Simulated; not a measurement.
# C (P6_3/mmc): notebook

The runs below take C through single point, equation of state, with exchange-only PBE.

The COD entry that gives the cell may itself be a prediction, so a difference from it is no test against experiment.

All numbers are computed with an electronic-structure code; they aren't measurements. Logs are shortened: lines on timing, memory, paths and dates and some standing lists are left out, and cuts for length are marked.

### Step 1. Starting point

Symmetry: P6_3/mmc, No. 194, hexagonal system. The conventional cell has a = 2.522 Å, b = 2.522 Å, c = 8.237 Å, α = 90.00°, β = 90.00°, γ = 120.00°. C (site symmetry 3m) has 4 C at 1.54 Å as nearest neighbours. C (site symmetry 3m) is surrounded by 4 C at 1.54 Å.

This is a hexagonal form of diamond, not graphite.

### Step 2. Single point, exchange-only PBE, 5.33 Å³/atom (volume scaled by 0.94)

input.yaml

```yaml
crystal:
  lattice:
    - [2.4706141248, 0.0, 0.0]
    - [-1.2353070624, 2.139614595, 0.0]
    - [0.0, 0.0, 8.0689487361]
  atoms:
    - { symbol: C, position: [0.6666666667, 0.3333333333, 0.84375] }
    - { symbol: C, position: [0.3333333333, 0.6666666667, 0.34375] }
    - { symbol: C, position: [0.6666666667, 0.3333333333, 0.65625] }
    - { symbol: C, position: [0.3333333333, 0.6666666667, 0.15625] }
    - { symbol: C, position: [0.0, 0.0, 0.90625] }
    - { symbol: C, position: [0.0, 0.0, 0.40625] }
    - { symbol: C, position: [0.0, 0.0, 0.59375] }
    - { symbol: C, position: [0.0, 0.0, 0.09375] }
hamiltonian:
  xc: { exchange: pbe, correlation: none }
  pseudopotentials: { kind: paw }
kpoints:
  mp_grid: { grid: [12, 12, 4] }
scf:
  occupations: { method: fermi_dirac, width: 0.05 }
output:
  forces: true
  stress: true
  eigenvalues: true
```

Potentials or basis: built-in PAW.

The run is started by

```
$ dft run input.yaml --threads 2 --pin off --max-ram 5120MiB --backend cpu --events-out ev --progress --plain --runs-dir out
```

The program printed:

```text
Warning: RAYON_NUM_THREADS=2 ignored (pool sized by the plan → 2); use --threads N
Engine: dft, aarch64-unknown-linux-gnu
Pseudopotentials: kind: paw
Pseudopotential: C, paw, valence charge 4, recommended cutoff 420 eV (normal), C.paw
Functional definition: unnamed
  exchange = pbe_x
  correlation = 0
Crystal: 8 atoms, lattice volume = 42.654 Å³
Basis set: ecut = 420 eV, 813 PW (Γ), exchange–correlation on 36×36×108 points (8 copies of the dense FFT grid, shifted against one another)
Bands: 24, of which v1, the nominal top of the filled ones, is band 16 counted from 1 (15 counted from 0)
Symmetry: 24 space group operations
Space group: P63/mmc (ITA 194), of the structure as read, at distance tolerance 3.5e-5 Å
k-points: 57 of 576
Non-local potential: C, projectors of the file, l = 0: 2, l = 1: 2, l = 2: 1
PAW form: soft (Blöchl's): semilocal exchange-correlation on the pseudo side does not see the compensation charge
PAW frozen core: C, regenerated for the run's functional, and the local potential with it (the file was generated under x = pbe(κ = 0.804, μ = 0.2195149727645171), c = pbe(β = 0.06672455060314922))
PAW one-centre angular grid: C, 110 points (default); XC on 64 Gauss nodes
Initial density: superposition of atomic densities (neutral atoms: chi_scale 0, normalization atom), corrected by the library's trained network
Initial wavefunctions: pseudopotential atomic-orbital guess
Functional: x = pbe(κ = 0.804, μ = 0.2195149727645171), c = none
SCF iter   1: F=—  HF=-1957.249422 eV  |F-HF|=—  |Δ(HF+E_count)|=         —  Δρ=1.30e-2  dr2=5.45e-2  ethr=1.77e-3  ⟨swp⟩=5.8  Hψ=6708  notcnv=0  defer=18
preconditioner: auto → none  [insulator: Δε(μ)=5.017 eV  Ē_g=17.849 eV  σ=0.050 eV  W_gap=1.00  n_scr=6 (ndim 8)  ℏωp=32.2 eV  f_vac=0.000  D(μ)=0.00/eV (n_scr^D=0)  ε∞_Penn≈4.2]
SCF iter   2: F=—  HF=-1957.230091 eV  |F-HF|=—  |Δ(HF+E_count)|=   1.93e-2  Δρ=4.88e-3  dr2=7.70e-3  ethr=1.70e-4  ⟨swp⟩=3.0  Hψ=2978  notcnv=0  defer=134
SCF iter   3: F=—  HF=-1957.227451 eV  |F-HF|=—  |Δ(HF+E_count)|=   2.64e-3  Δρ=3.91e-4  dr2=7.71e-5  ethr=2.41e-5  ⟨swp⟩=2.3  Hψ=2241  notcnv=0  defer=77
automatic band count: iteration 3 solves 23 bands in place of 24: the levels show a gap, and the empty bands left out lie too high to hold charge; the band table lists the bands solved (type scf.n_extra_bands for more)
SCF iter   4: F=—  HF=-1957.227448 eV  |F-HF|=—  |Δ(HF+E_count)|=   3.68e-6  Δρ=1.94e-4  dr2=4.34e-6  ethr=2.41e-7  ⟨swp⟩=2.0  Hψ=2050  notcnv=0  defer=77
iter 5 did not close the SCF: its close was put off for the readings that it lacked (scf_convergence_deferred on its scf_iter line)
SCF iter   5: F=-1957.227458 eV  HF=-1957.227457 eV  |F-HF|=4.26e-8  |Δ(HF+E_count)|=   9.96e-6  Δρ=1.23e-5  dr2=2.67e-8  ethr=1.36e-8  ⟨swp⟩=2.0  Hψ=2104  notcnv=0  defer=77
SCF iter   6: F=-1957.227458 eV  HF=-1957.227458 eV  |F-HF|=2.12e-10  |Δ(HF+E_count)|=   5.06e-8  Δρ=2.11e-6  dr2=9.46e-10  ethr=8.34e-11  ⟨swp⟩=6.3  Hψ=5244  notcnv=0
SCF 1 converged in 6 iterations: F = -1957.227458 eV  dr2 = 9.46e-10
SCF converged after 6 iterations
Free energy (F): -1957.227458 eV
Harris-Foulkes:  -1957.227458 eV  (|F-HF|=2.12e-10)
Internal energy: -1957.227458 eV  (E = F + TS)
E sigma→0 (E₀):  -1957.227458 eV
Fermi energy:    18.553201 eV
--- Per-component energies (eV) ---
  E_band       = 216.022975
  E_kinetic    = 761.745105
  E_local      = -485.962667  (includes V_loc(G=0)·N_el)
  E_nonlocal   = 220.898160
  E_hartree    = 108.731669
  E_xc         = -355.029709
  E_vxc        = -443.281129  (∫ρ·V_xc dr)
  E_paw        = -787.842346  (= ΣΔE_a)
  E_vpaw       = -54.839791  (= ΣTr[D̂ρ^β])
  E_aug_tail   = 0.000065  (compensation charges beyond the density's cutoff)
  E_ewald      = -1419.793894
  E_core_change = 0.026160  (= ΣΔE_core)
  E_smearing   = -0.000000  (= −TS)
  E_closure    = -0.000000  (closes the sum)
  Σ components = -1957.227458   (vs F -1957.227458, Δ=0.00e0)
--- Forces (eV/Å), atoms counted from 1 ---
  atom   1  C     -0.00000000    -0.00000000     0.34010404
  atom   2  C     -0.00000000     0.00000000     0.34010404
  atom   3  C     -0.00000000    -0.00000000    -0.34010404
  atom   4  C     -0.00000000     0.00000000    -0.34010404
  atom   5  C      0.00000000     0.00000000     0.38920215
  atom   6  C     -0.00000000    -0.00000000     0.38920215
  atom   7  C     -0.00000000     0.00000000    -0.38920215
  atom   8  C     -0.00000000    -0.00000000    -0.38920215
  max |Σ_I F_I| component: 1.48e-16 eV/Å
--- Stress (GPa, compression-positive) ---
       60.195642       0.000000       0.000000
        0.000000      60.195642       0.000000
        0.000000       0.000000      74.864705
  P = ⅓ Tr σ = 65.0853 GPa (650.853 kbar)
--- Band table (eV; the first three rows and the last of 57) ---
  k-point 0: bands = ["-6.1024", "-4.3501", "-4.2978", "-0.0221", "2.1366", "9.2100", "9.2922", "12.9474", "12.9474", "14.0698", "14.0698", "14.3035", "14.3035", "15.8909", "16.1246", "16.1246", "21.5930", "21.5930", "22.1490", "23.4923", "23.4923", "24.1834", "24.4852"]
  k-point 1: bands = ["-5.9904", "-5.0982", "-3.3412", "-0.8830", "3.1820", "7.0762", "11.4464", "13.0294", "13.0294", "13.6568", "13.6568", "14.8029", "14.8029", "15.1871", "15.9202", "15.9202", "21.8319", "21.8319", "22.5352", "23.0993", "23.0993", "23.9192", "24.7704"]
  k-point 2: bands = ["-5.6549", "-5.6549", "-2.1704", "-2.1704", "5.0164", "5.0164", "13.2707", "13.2707", "13.2707", "13.2707", "13.5191", "13.5191", "15.4175", "15.4175", "15.4175", "15.4175", "22.4195", "22.4195", "22.4195", "22.4195", "23.2856", "23.2856", "25.1800"]
  k-point 56: bands = ["1.5693", "1.5693", "1.6963", "1.6963", "4.0733", "4.0733", "4.8818", "4.8818", "6.4408", "6.4408", "7.2606", "7.2606", "10.5682", "10.5682", "10.7950", "10.7950", "21.7903", "21.7903", "26.6488", "26.6488", "27.8509", "27.8509", "28.6449"]
```

It took 1.6 s on 2 threads of Arm Neoverse V1, shared host; peak memory 0.32 GiB.

Results:

```yaml
Free_energy: -1957.2275 eV
Pressure: 65.1 GPa
Largest_force: 0.389 eV/Å
Band_gap_on_the_k_mesh: 4.94 eV, indirect (least direct gap 5.47 eV)
```

Caveat: the pressure holds a Pulay correction of +1.2 GPa for the finite cutoff; the PAW data sets come from PBE, with cores solved anew for the run's functional, which leaves a small shift of forces and pressure.

### Step 3. Single point, exchange-only PBE, 5.45 Å³/atom (volume scaled by 0.96)

Changes to input.yaml since step 2:

```diff
@@ -2,5 +2,5 @@
   lattice:
-    - [2.4706141248, 0.0, 0.0]
-    - [-1.2353070624, 2.139614595, 0.0]
-    - [0.0, 0.0, 8.0689487361]
+    - [2.4880133891, 0.0, 0.0]
+    - [-1.2440066945, 2.1546827999, 0.0]
+    - [0.0, 0.0, 8.125774191]
   atoms:
```

Potentials or basis: built-in PAW.

The run is started by

```
$ dft run input.yaml --threads 2 --pin off --max-ram 5120MiB --backend cpu --events-out ev --progress --plain --runs-dir out
```

Run time: 1.7 s. Hardware: 2 threads of Arm Neoverse V1, shared host; peak memory 0.32 GiB.

Results (log left out):

* Free energy: -1957.5617 eV
* Pressure: 53.2 GPa
* Largest force: 0.375 eV/Å
* Band gap on the k mesh: 4.88 eV, indirect (least direct gap 5.42 eV)

Caveat: the pressure holds a Pulay correction of +1.2 GPa for the finite cutoff; the PAW data sets come from PBE, with cores solved anew for the run's functional, which leaves a small shift of forces and pressure.

### Step 4. Single point, exchange-only PBE, 5.56 Å³/atom (volume scaled by 0.98)

Changes to input.yaml since step 3:

```diff
@@ -2,5 +2,5 @@
   lattice:
-    - [2.4880133891, 0.0, 0.0]
-    - [-1.2440066945, 2.1546827999, 0.0]
-    - [0.0, 0.0, 8.125774191]
+    - [2.5051726443, 0.0, 0.0]
+    - [-1.2525863222, 2.1695431509, 0.0]
+    - [0.0, 0.0, 8.1818157839]
   atoms:
```

The run is started by

```
$ dft run input.yaml --threads 2 --pin off --max-ram 5120MiB --backend cpu --events-out ev --progress --plain --runs-dir out
```

Wall time 1.7 s (2 threads of Arm Neoverse V1, shared host); peak memory 0.32 GiB.

Results (log left out):

```
Free energy            : -1957.8319 eV
Pressure               : 42.3 GPa
Largest force          : 0.361 eV/Å
Band gap on the k mesh : 4.83 eV, indirect (least direct gap 5.37 eV)
```

Caveat: the pressure holds a Pulay correction of +1.1 GPa for the finite cutoff; the PAW data sets come from PBE, with cores solved anew for the run's functional, which leaves a small shift of forces and pressure.

### Step 5. Single point, exchange-only PBE, 5.67 Å³/atom

Changes to input.yaml since step 4:

```diff
@@ -2,5 +2,5 @@
   lattice:
-    - [2.5051726443, 0.0, 0.0]
-    - [-1.2525863222, 2.1695431509, 0.0]
-    - [0.0, 0.0, 8.1818157839]
+    - [2.5221, 0.0, 0.0]
+    - [-1.26105, 2.1842026709, 0.0]
+    - [0.0, 0.0, 8.2371]
   atoms:
@@ -25 +25,5 @@
   eigenvalues: true
+  write_density: true
+  write_potential: true
+  elf: true
+  volumetric_format: npy
```

The run is started by

```
$ dft run input.yaml --threads 2 --pin off --max-ram 5120MiB --backend cpu --events-out ev --progress --plain --runs-dir out
```

Wall time 2.3 s (2 threads of Arm Neoverse V1, shared host); peak memory 0.33 GiB.

The run converged. Its results:

```yaml
Free_energy: -1958.0430 eV
Pressure: 32.4 GPa
Largest_force: 0.348 eV/Å
Band_gap_on_the_k_mesh: 4.77 eV, indirect (least direct gap 5.33 eV)
```

Caveat: the pressure holds a Pulay correction of +1.1 GPa for the finite cutoff; the PAW data sets come from PBE, with cores solved anew for the run's functional, which leaves a small shift of forces and pressure.

### Step 6. Single point, exchange-only PBE, 5.79 Å³/atom (volume scaled by 1.02)

Changes to input.yaml since step 5:

```diff
@@ -2,5 +2,5 @@
   lattice:
-    - [2.5221, 0.0, 0.0]
-    - [-1.26105, 2.1842026709, 0.0]
-    - [0.0, 0.0, 8.2371]
+    - [2.5388031358, 0.0, 0.0]
+    - [-1.2694015679, 2.1986680108, 0.0]
+    - [0.0, 0.0, 8.2916519209]
   atoms:
```

Potentials or basis: built-in PAW.

The run is started by

```
$ dft run input.yaml --threads 2 --pin off --max-ram 5120MiB --backend cpu --events-out ev --progress --plain --runs-dir out
```

Run time: 2.3 s. Hardware: 2 threads of Arm Neoverse V1, shared host; peak memory 0.33 GiB.

The run converged. Its results:

```yaml
Free_energy: -1958.2003 eV
Pressure: 23.3 GPa
Largest_force: 0.335 eV/Å
Band_gap_on_the_k_mesh: 4.72 eV, indirect (least direct gap 5.28 eV)
```

Caveat: the pressure holds a Pulay correction of +1.1 GPa for the finite cutoff; the PAW data sets come from PBE, with cores solved anew for the run's functional, which leaves a small shift of forces and pressure.

### Step 7. Single point, exchange-only PBE, 5.90 Å³/atom (volume scaled by 1.04)

Changes to input.yaml since step 6:

```diff
@@ -2,5 +2,5 @@
   lattice:
-    - [2.5388031358, 0.0, 0.0]
-    - [-1.2694015679, 2.1986680108, 0.0]
-    - [0.0, 0.0, 8.2916519209]
+    - [2.5552893324, 0.0, 0.0]
+    - [-1.2776446662, 2.2129454759, 0.0]
+    - [0.0, 0.0, 8.3454953252]
   atoms:
```

The run is started by

```
$ dft run input.yaml --threads 2 --pin off --max-ram 5120MiB --backend cpu --events-out ev --progress --plain --runs-dir out
```

Wall time 2.3 s (2 threads of Arm Neoverse V1, shared host); peak memory 0.33 GiB.

The run converged. Its results:

```yaml
Free_energy: -1958.3084 eV
Pressure: 15.0 GPa
Largest_force: 0.323 eV/Å
Band_gap_on_the_k_mesh: 4.67 eV, indirect (least direct gap 5.24 eV)
```

Caveat: the pressure holds a Pulay correction of +1.1 GPa for the finite cutoff; the PAW data sets come from PBE, with cores solved anew for the run's functional, which leaves a small shift of forces and pressure.

### Step 8. Single point, exchange-only PBE, 6.01 Å³/atom (volume scaled by 1.06)

Changes to input.yaml since step 7:

```diff
@@ -2,5 +2,5 @@
   lattice:
-    - [2.5552893324, 0.0, 0.0]
-    - [-1.2776446662, 2.2129454759, 0.0]
-    - [0.0, 0.0, 8.3454953252]
+    - [2.5715654994, 0.0, 0.0]
+    - [-1.2857827497, 2.22704105, 0.0]
+    - [0.0, 0.0, 8.3986527796]
   atoms:
```

The run is started by

```
$ dft run input.yaml --threads 2 --pin off --max-ram 5120MiB --backend cpu --events-out ev --progress --plain --runs-dir out
```

Run time: 2.3 s. Hardware: 2 threads of Arm Neoverse V1, shared host; peak memory 0.33 GiB.

It converged, with:

| Property | Result |
| --- | --- |
| Free energy | -1958.3718 eV |
| Pressure | 7.4 GPa |
| Largest force | 0.312 eV/Å |
| Band gap on the k mesh | 4.62 eV, indirect (least direct gap 5.19 eV) |

Caveat: the pressure holds a Pulay correction of +1.1 GPa for the finite cutoff; the PAW data sets come from PBE, with cores solved anew for the run's functional, which leaves a small shift of forces and pressure.

### Step 9. Equation of state, exchange-only PBE

Potentials or basis: built-in PAW.

No new run: the results of the series are fitted here.

Results:

```yaml
Equilibrium_volume: "6.13 Å³/atom (rough: see the caveat)"
Bulk_modulus_at_fixed_shape_and_positions: 357 GPa (rough)
```

Energy against volume, from the lowest point:
| volume (Å³/atom) | energy (meV/atom) |
| --- | --- |
| 5.332 | 143.04 |
| 5.445 | 101.27 |
| 5.559 | 67.49 |
| 5.672 | 41.10 |
| 5.785 | 21.44 |
| 5.899 | 7.92 |
| 6.012 | 0.00 |

Caveat: the potentials were made for another functional, which shifts forces and pressure; the minimum lies near or beyond the end of the volumes run; the cell was scaled at fixed shape and fractional positions, which overstates the stiffness of a crystal with free parameters, most of all of layers and chains.
